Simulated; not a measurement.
**Structure relaxation of CuNi**

Computed with DFT PBE, scalar-relativistic, plane waves, PAW.

The start is a database structure of CuNi, space group R-3m (No. 166).

Input of the last, converged step (default PAW datasets):

```yaml
crystal:
  lattice:
    - [1.2552786188, 0.7247354485, 4.1376882648]
    - [-1.2552786188, 0.7247354485, 4.1376882648]
    - [0.0, -1.449470897, 4.1376882648]
  atoms:
    - { symbol: Cu, position: [0.0, 0.0, 0.0] }
    - { symbol: Ni, position: [0.5, 0.5, 0.5] }
basis:
  ecutwfc: 420
kpoints:
  mp_grid: { grid: [24, 24, 24] }
hamiltonian:
  xc: pbe
scf:
  occupations: { method: gaussian, width: 0.1 }
output:
  forces: true
  stress: true
  eigenvalues: true
relax:
  adjacent_minimum: "off"
  f_tol: 0.01
  max_steps: 80
  cell: { stress_tol: 0.05 }
```

Launched as:

```bash
dft run input.yaml --threads 1 --pin off --max-ram 2560MiB --backend cpu --events-out ev --progress --plain --runs-dir out
```

Time: 77 s on 1 thread of Intel(R) Xeon(R) 6975P-C (Granite Rapids), on a shared host, peak memory 0.9 GiB.

End of the output:

```
SCF converged after 8 iterations
Free energy (F): -12464.868503 eV
Harris-Foulkes:  -12464.868503 eV  (|F-HF|=3.64e-12)
Internal energy: -12464.860228 eV  (E = F + TS)
E sigma→0 (E₀):  -12464.864365 eV
Entropy (-TS):   -0.008275 eV (-4.138 meV/atom)
Fermi energy:    17.235101 eV
--- Per-component energies (eV) ---
  E_band       = -639.916941
  E_kinetic    = 582.768685
  E_local      = -7481.925509  (includes V_loc(G=0)·N_el)
  E_nonlocal   = 1026.455939
  E_hartree    = 3218.204572
  E_xc         = -174.334789
  E_vxc        = -224.893152  (∫ρ·V_xc dr)
  E_paw        = -3293.472761  (= ΣΔE_a)
  E_vpaw       = -978.732719  (= ΣTr[D̂ρ^β])
  E_aug_tail   = 0.000671  (compensation charges beyond the density's cutoff)
  E_ewald      = -6342.557036
  E_smearing   = -0.008275  (= −TS)
  E_closure    =  0.000000  (closes the sum)
  Σ components = -12464.868503   (vs F -12464.868503, Δ=0.00e0)
--- Forces (eV/Å), atoms counted from 1 ---
  atom   1  Cu     0.00000000     0.00000000     0.00000000
  atom   2  Ni     0.00000000     0.00000000     0.00000000
  max |Σ_I F_I| component: 2.96e-31 eV/Å
--- Stress (GPa, compression-positive) ---
       -0.003471       0.000000       0.000000
        0.000000      -0.003471       0.000000
        0.000000       0.000000      -0.038855
  P = ⅓ Tr σ = -0.0153 GPa (-0.153 kbar)
--- Relaxed structure (3 steps of the walk, 3 accepted, 1 SCFs on fresh bases) ---
  F+E_penalty+E_count = -12464.86850298 eV   max|allowed force component| = 1.346e-28 eV/Å   (the final SCF, on the basis selected at the relaxed cell)
  cell:  # Å, volume = 22.6249 Å³
    - [1.256553, 0.725471, 4.136515]
    - [-1.256553, 0.725471, 4.136515]
    - [0.000000, -1.450943, 4.136515]
  atoms:
    - { symbol: Cu, position: [0.000000, 0.000000, 0.000000] }
    - { symbol: Ni, position: [0.5, 0.5, 0.5] }
```

Total energies depend on the potentials used, so only differences within one code and one set of settings carry meaning.

The result has space group R-3m (No. 166). Around Cu lie 6 Cu at 2.51 Å and 6 Ni at 2.53 Å; Ni has 6 Ni at 2.51 Å and 6 Cu at 2.53 Å.

Against the elements it lies at 0.02 eV/atom. Energies over the elements count from the elements' standard structures at the same level, with no empirical corrections.

The k mesh leaves about 4 meV/atom of noise in metals.

A structure relaxed within its symmetry needn't be a true minimum.